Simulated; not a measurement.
# SiS2 under pressure: fit and missing row

SiS2, I-42d, a = 5.500 Å, c = 8.608 Å. The structure is a COD entry; whether it is the stable form wasn't checked. The program: PBEsol, PAW, 420 eV, Γ-centred 6×6×6 mesh on 6 atoms, Gaussian smearing 0.02 eV; no spin polarisation. Cell and atoms are relaxed at each pressure, and no other structure is tried, so the rows at high pressure may lie past a change of phase.

```tsv
V (Å³/atom)	P (GPa)
13.733	39.97
15.620	20.00
17.277	10.00
?	5.01
20.282	2.00
21.701	0.01
23.930	-1.99
```

Q: Take V0 = 21.701 Å³/atom, count pressures from its P0 = 0.01 GPa, fit the third-order Birch–Murnaghan form to the other rows, and predict the missing volume.

A: With the Eulerian strain f = ½[(V0/V)^(2/3) − 1] and y = (P − P0)/[3f(1 + 2f)^(5/2)], the form is the line y = B0 + 1.5 B0 (B0′ − 4) f. Rows (f, y): 0.17834, 34.8; 0.12254, 31.4; 0.08207, 27.7; 0.02306, 25.7; -0.03155, 24.9. Means f = 0.07489, y = 28.900; Σ(Δf)² = 0.02704, ΣΔfΔy = 1.312; the slope is their ratio. y = 25.26 + 48.54 f GPa, so B0 = 25.3 GPa and B0′ = 4 + 2 × (48.54)/(3 × 25.26) = 5.28. P = 5.01 GPa is met at f = 0.04803 (y = 27.59), so V = V0 (1 + 2f)^(−3/2) = 18.912 Å³/atom. The run gave 18.741 Å³/atom, so the fit is 0.171 Å³/atom too high, within twice the rms miss on the fitted rows (0.097 Å³/atom). With a term in f² added B0′ becomes 4.54, so this figure hangs on the form.

The mesh isn't the same in all rows (6×6×6, 8×8×8).

Timing: 12 of the runs behind this (inputs of 6 atoms) took 8.1 s to 1.8 min of wall time each (median 41 s), on 1 to 4 threads of Arm Neoverse V1 or Intel Xeon 6975P-C (Granite Rapids). Among them: PBEsol cell relaxation, 8.1 s on 4 threads. The hosts were shared with other jobs. The program was a development build.
